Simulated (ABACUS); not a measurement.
**RbH under changes of volume**

One of the cells (27.503 Å³/atom); the others are scaled copies at fixed shape and fractional positions:

```
Rb H
1.0
     0.00000    3.01850    3.01850
     3.01850    0.00000    3.01850
     3.01850    3.01850    0.00000
Rb H
1 1
Direct
  0.00000 0.00000 0.00000
  0.50000 0.50000 0.50000
```

```yaml
Program: ABACUS 3.10.1
Functional: PBEsol
Potentials_or_basis: PseudoDojo NC SR 0.4.1 PBEsol standard
Cutoff: 993 eV
Density_cutoff: 3973 eV
Basis: plane waves
k_mesh: 8 × 8 × 8
Occupations: fermi-dirac, width 0.05 eV
Spin: no spin polarisation
```

```csv
volume (Å³/atom),energy over the lowest point (meV/atom),pressure (GPa),gap on the mesh (eV)
25.852,0.00,0.1,2.69
26.402,0.16,-0.2,2.71
26.953,1.17,-0.4,2.72
27.503,2.93,-0.6,2.73
28.053,5.38,-0.8,2.74
28.603,?,?,?
29.153,12.07,-1.1,2.76
```

Task: What does the run at 28.603 Å³/atom give?

Result: Energy over the lowest point 8.45 meV/atom; pressure -1.0 GPa; gap on the mesh 2.75 eV.

Worked out: A Birch-Murnaghan fit of order 3 (a polynomial in V^(-2/3)) to the other rows has its minimum at 26.02 Å³/atom with B0 = V·E''(V) = 12.4 GPa and B' = 3.9. It gives 8.45 meV/atom at 28.603 Å³/atom, against the run's 8.45, and -dE/dV = -1.0 GPa, against -1.0. A straight line through the other rows of the gap, of slope 0.557 eV per unit of ln V (its deformation potential), gives 2.75 eV, against the run's 2.75.

Energies are extrapolated to zero smearing.

A mesh can miss the band edges. Spin-orbit coupling on Rb is left out.

Time and hardware: 7 timed runs behind this (PBEsol equation of state; inputs of 2 atoms) took 6.3 to 6.8 s of wall time each (median 6.6 s), on 4 MPI ranks of Intel Xeon Platinum 8259CL (Skylake/Cascade Lake). Launch command: `OMP_NUM_THREADS=1 mpirun -np 4 abacus > log`. The hosts were shared with other jobs.
